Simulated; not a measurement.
**C (Fmmm)**

All numbers below come from DFT PBE+D3(BJ), scalar-relativistic, plane waves, PAW.

Plane waves to 420 eV, a k mesh through Γ of 18×18×18 on the computed 2-atom cell and Gaussian smearing (0.02 eV); no spin polarisation.

The structure is relaxed at this level of theory with its symmetry kept. This form isn't the element's structure at ambient conditions.

```yaml
crystal:
  lattice:
    - [0.00000, 2.13417, 3.39214]
    - [1.23281, 0.00000, 3.39214]
    - [1.23281, 2.13417, 0.00000]
  atoms:
    - { symbol: C, position: [0.16670, 0.83330, 0.16670] }
    - { symbol: C, position: [0.83330, 0.16670, 0.83330] }
```

| Property | Result |
| --- | --- |
| Space group | Fmmm (No. 69) |
| Volume per atom | 8.92 Å³ |
| Kohn–Sham band gap | zero, with almost no states at the Fermi level |
| Density of states at the Fermi level | 0.00 states/eV per cell (so small that it hangs on the mesh: a semimetal, or crossings between mesh points) |
| Löwdin character within 0.5 eV of the Fermi level | C 2p 100 % |

The smearing is narrow for a metal on this mesh.

Timing: a run of the PBE+D3(BJ) single point behind this (2 atoms in its input) took 37 s of wall time on one thread of Arm Neoverse V2. The command was `dft run input.yaml --threads 1 --pin off --max-ram 2560MiB --backend cpu --events-out ev --progress --plain --runs-dir out`. The host was shared with other jobs. The program was a development build.
